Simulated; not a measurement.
**Relaxation of Hf**

Aim: in Hf, a borrowed structure type, volume estimated, relax cell and atoms, then read levels, charges and fields where it ends.

All numbers below are computed with an electronic-structure code (DFT, r2SCAN, no spin polarisation, plane waves, PAW).

**1. The cell**

It takes space group P6_3/mmc (No. 194, hexagonal). Conventional cell: a = 3.266 Å, b = 3.266 Å, c = 5.128 Å, α = 90.00°, β = 90.00°, γ = 120.00°. Hf (site symmetry -6m2) has 12 Hf at 3.18 to 3.27 Å as nearest neighbours.

In its conventional cell, by symmetry (the run takes the cell typed in the input):

```cif
data_structure
_symmetry_space_group_name_H-M 'P6_3/mmc'
_symmetry_Int_Tables_number 194
_cell_length_a 3.2660
_cell_length_b 3.2660
_cell_length_c 5.1277
_cell_angle_alpha 90.000
_cell_angle_beta 90.000
_cell_angle_gamma 120.000
_cell_volume 47.37
loop_
_atom_site_label
_atom_site_type_symbol
_atom_site_symmetry_multiplicity
_atom_site_Wyckoff_symbol
_atom_site_fract_x
_atom_site_fract_y
_atom_site_fract_z
_atom_site_occupancy
Hf1 Hf 2 d 0.33333 0.66667 0.75000 1
```

It starts from an earlier solution of the starting cell (checkpoint.read).

**2. The relaxation**

File input.yaml:

```yaml
crystal:
  lattice:
    - [1.632985, 2.828413, 0.0]
    - [-1.632985, 2.828413, 0.0]
    - [0.0, 0.0, 5.127652]
  atoms:
    - { symbol: Hf, position: [0.33333, 0.33334, 0.25] }
    - { symbol: Hf, position: [0.66666, 0.66667, 0.75] }
  symmetry: { tolerance: 0.0003 }
kpoints:
  mp_grid: { grid: [9, 9, 5], shift: [0, 0, 0] }
magnetization:
  spin_polarized: false
scf:
  occupations: { method: fermi_dirac, width: 0.05 }
  lower_state_search: "off"
hamiltonian:
  pseudopotentials: { kind: paw }
  xc: r2scan
basis:
  ecutwfc: 500
  fft_grid_basis: typed
relax:
  max_steps: 60
  cell: { p_target: 0.0 }
  f_tol: 0.03
output:
  forces: true
  stress: true
  eigenvalues: true
  bader: true
  populations: true
  elf: true
  write_potential: true
  volumetric_format: npy
  dos:
    e_range: [-12, 8]
    de: 0.05
    projected: { site_lists: { Hf: [Hf] } }
  write_density: true
checkpoint:
  read: saved_state
```

The run is started by

```console
> dft run input.yaml --threads 2 --pin off --max-ram 2560MiB --backend cpu --events-out ev --progress --plain --runs-dir out
```

**Question.** What will these runs give? Wanted: moves; energy gained; largest move; cell; volume; pressure at the end; character; density maxima off the nuclei.

**Answer**, as computed:

| quantity | value |
| --- | --- |
| moves | 3 |
| energy gained | 26.0 meV/atom |
| largest move | 0.00 Å |
| space group (0.01 Å), before / after | P6_3/mmc / P6_3/mmc |
| cell | a = 3.203 Å, b = 3.203 Å, c = 5.026 Å, α = 90.00°, β = 90.00°, γ = 60.00° |
| volume | 22.32 Å³/atom (-5.8 %) |
| pressure at the end | 0.00 GPa |
| character | metal |
| density of states, mean within 0.25 eV of the Fermi level | 1.2 per eV per cell |
| density maxima off the nuclei | 2 |

In words: The volume shrank by 5.8 %, and the atoms end where they began within the cell; the energy fell by 26.0 meV per atom. The run held to 24 symmetry operations, so a lower structure without them is not ruled out. The cell is metallic; within 0.25 eV of the Fermi level the density of states averages 1.2 per eV per cell, mostly Hf d (89 %).

Against the measured lattice constant a of Hf, 3.1975 Å (300 K; “Reinvestigation of high pressure polymorphism in Hafnium metal”, 2014, arxiv:1405.0345), the calculated 3.203 Å is off by +0.2 %. The calculation has no thermal expansion or zero-point motion, which count for tenths of a per cent.

**Sources of the measured values.**

The Raman-active E2g phonon at Γ lies at 85 cm⁻¹ at room temperature and atmospheric pressure, measured on a plate cut from a single crystal of 99.8% purity [1]. The source finds it close to the TO mode energy from neutron scattering [1].

For metallic hafnium, XPS with Al Kα radiation places the 4f7/2 level at 14.35 ± 0.05 eV, referenced to Ag 3d5/2 at 368.27 eV; the same paper quotes an earlier 14.31 eV [4]. A Hf(0001) substrate beneath a HfTe₅ film, measured with synchrotron light, gives 14.29 eV for 4f7/2 and 15.96 eV for 4f5/2 [3], a splitting of 1.67 eV. A calculation without spin-orbit coupling yields a single 4f level, to be compared with the weighted mean of this doublet, about 0.7 eV deeper than 4f7/2.

The superconducting transition temperature at atmospheric pressure is 0.128 K, quoted from earlier work [1]. In evaporated films on silicon, resistance appears on heating at 87 mK (60 nm) and 140 mK (97 nm) for a 99.95% source, and at 111 mK (100 nm) for a 99.9% source [2]. A 100 nm film on sapphire from the latter source gives 125 mK, and a 115 nm film on silicon has a critical temperature of 166.5 mK [2].

Two earlier X-ray diffraction experiments put the onset of the α to ω transition on compression at 45.8 GPa and, at room temperature, above 50.6 GPa [1]. Nonhydrostatic stress has been proposed as affecting the lower value [1]. Both show wide hysteresis [1], so neither onset is an equilibrium pressure.

The room-temperature resistivities, 6.7 × 10⁻⁷ Ω m for the 60 nm film and 6.9 × 10⁻⁷ Ω m for the 115 nm film [2], are doubtful as values for hafnium itself, being about twice the usual bulk figure. The normal-state resistivity of the thicker film at 20 mK is still about half its room-temperature value [2], a sign of strong defect or impurity scattering.

Sources

[1] "Phonon mode softening and elastic properties of hafnium under pressure" (2018, arXiv:1802.07531)
[2] "Investigation of Hafnium Thin Films for Design of TES Microcalorimeters" (2023, doi:10.3390/ma17010222)
[3] "Spontaneous Formation of a Superconductor-Topological Insulator-Normal Metal Layered Heterostructure" (2020, arXiv:2004.02742)
[4] "Hafnium silicide formation on Si(001)" (2002, arXiv:cond-mat/0202360)

From “Reinvestigation of high pressure polymorphism in Hafnium metal”, 2014, arxiv:1405.0345, for a bulk crystal of Hf at 300 K: lattice constant a 3.1975 Å.

Run time: the run behind this (2 atoms in its input) needed 1.7 min on 2 threads (processor not recorded). The program was a development build.
